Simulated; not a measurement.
**Al as a strained film**

Computed with an electronic-structure code, DFT PBEsol+D3(BJ), scalar-relativistic, plane waves, PAW. Run with 420 eV cutoff, 24×24×6 k-mesh, Gaussian smearing of 0.10 eV, no spin polarisation.

Reference structure (relaxed):

```yaml
crystal:
  lattice:
    - [2.80112, 0.00000, 0.00000]
    - [-1.40056, 2.42584, 0.00000]
    - [0.00000, 0.00000, 9.19283]
  atoms:
    - { symbol: Al, position: [0.00000, 0.00000, 0.00000] }
    - { symbol: Al, position: [0.33333, 0.66667, 0.25000] }
    - { symbol: Al, position: [0.00000, 0.00000, 0.50000] }
    - { symbol: Al, position: [0.66667, 0.33333, 0.75000] }
```

The a-b plane is strained alike in both directions, as on a substrate, while c and the atoms relax within the symmetry that the strain leaves. Stress is positive in compression; energies are free energies at the smearing used, per atom. In a metal the modulus and the response of c depend on the k mesh and the smearing, and in simple metals such as Al they can be off by tens of per cent.

| strain (%) | c (Å) | σ in plane (GPa) | ΔE (meV/atom) |
| --- | --- | --- | --- |
| -3.0 | 9.4142 | 6.12 | 17.58 |
| -2.0 | 9.3008 | 4.35 | 7.45 |
| -1.0 | 9.2588 | 1.81 | 1.47 |
| +0.0 | 9.1928 | -0.17 | 0.00 |
| +1.0 | 9.1351 | -1.88 | 2.16 |
| +2.0 | 9.0620 | -3.19 | 7.25 |
| +3.0 | 8.9712 | -4.01 | 14.25 |

Get the biaxial modulus twice, from the stresses and from the energies of the innermost pair.

From stress: M = −Δσ/Δε = (1.81 − (-1.88)) / 0.020 = 184 GPa. Two in-plane directions each store σε/2, so the energy density is Mε²: M = (mean ΔE)/(V ε²) = 1.82 meV / (15.616 Å³ × 0.010²) × 0.16022 GPa Å³/meV = 186 GPa. The two agree.

How well does Mε², with M from the stresses, predict the outermost points?

16.2 meV predicted against 17.6 computed at -3.0 %; 16.2 meV predicted against 14.3 computed at +3.0 %. Compression costs more than stretching, the usual sign of bonds that stiffen as they shorten.

How does c respond, and up to what thickness can a film with 1 % or 2 % misfit stay coherent on a thick substrate?

c answers with ε_c = −0.67 ε. In an isotropic solid that ratio is 2ν/(1 − ν), so ν = r/(2 + r) = 0.25. A film of thickness h stores Mε²h per area, 18.4 mJ/m² per nm at 1 %. The Matthews–Blakeslee balance for pure edge misfit dislocations, h = b/(8πf(1 + ν)) × (ln(h/b) + 1), with b taken as the in-plane vector a = 2.80 Å, solved by iteration, gives 3.0 nm at f = 1 % and 1.0 nm at 2 %. This is an isotropic estimate in which the moduli cancel; the real Burgers vector, glide system, anisotropy and slow kinetics can shift it by a factor of a few, mostly upward.

This form isn't the element's structure at ambient conditions.

Wall-clock times with 4 atoms in the input, where recorded: PBEsol+D3(BJ) single point, 13 s on one thread of Arm Neoverse V1; PBEsol+D3(BJ) cell relaxation (6 runs), 23 to 44 s each on one thread of Arm Neoverse V2. Launch command: `dft run input.yaml --threads 1 --pin off --max-ram 2560MiB --backend cpu --events-out ev --progress --plain --runs-dir out`. Each time covers all that its run computed. The hosts were shared, and the program was a development build.
